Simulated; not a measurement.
TiSi: equation of state with PBE

The system is TiSi.

```
CELL_PARAMETERS angstrom
1.81618 -2.11762 0.00000
1.81618 2.11762 0.00000
0.00000 0.00000 3.80393
ATOMIC_POSITIONS crystal
Ti 0.50000 0.50000 0.00000
Si 0.00000 0.00000 0.50000
```

The cell comes from a database or a generator and needn't be the stable form of this composition.

- Program: an electronic-structure code
- Task: equation of state
- Functional: PBE
- Potentials or basis: built-in PAW earlier set
- Cutoff: 910 eV
- Density cutoff: 3640 eV
- k mesh: 10 × 10 × 7
- Occupations: fermi-dirac, width 0.05 eV
- Spin: no spin polarisation

* Equilibrium volume: 14.63 Å³/atom
* Bulk modulus at fixed shape and positions: 137 GPa
* Pressure derivative of the bulk modulus: 4.0

Energy against volume, from the lowest point:
```tsv
volume (Å³/atom)	energy (meV/atom)
13.752	25.24
14.045	10.91
14.337	2.68
14.630	0.00
14.922	2.35
15.215	9.23
15.508	20.22
```

All runs of the series together: 39 s on 2 threads of Arm Neoverse V1 (shared host).

Caveat: the cell was scaled at fixed shape and fractional positions, which overstates the stiffness of a crystal with free parameters, most of all of layers and chains.
